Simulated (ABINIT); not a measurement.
The system is Si.

```
Si
1.0
     2.59984    0.00000    0.00000
    -1.29992    2.25153    0.00000
     0.00000    0.00000    2.46466
Si
1
Direct
  0.00000 0.00000 0.00000
```

This isn't the form of Si at room conditions, which is diamond.

The cell isn't the ideal one: cell relaxed.

Base run:

```yaml
Program: ABINIT 10.8.3 (patched build)
Functional: LDA
Potentials_or_basis: PseudoDojo NC SR LDA v0.4 stringent
Cutoff: 435 eV
k_mesh: 9 × 9 × 8
Occupations: fermi-dirac, width 0.05 eV
Spin: no spin polarisation
```

Its results: pressure -0.1 GPa.

Q: The run is repeated on the same cell with these changes: k mesh from 9 × 9 × 8 to 12 × 12 × 12, shifted. What comes out?

A: Pressure 0.7 GPa.

Of two timed runs behind this, the shorter needed 2.5 s of wall time and the longer 20 s, on one thread of Arm Neoverse V1. For example: LDA single point, 2.5 s. The hosts were shared, so the times are rough.
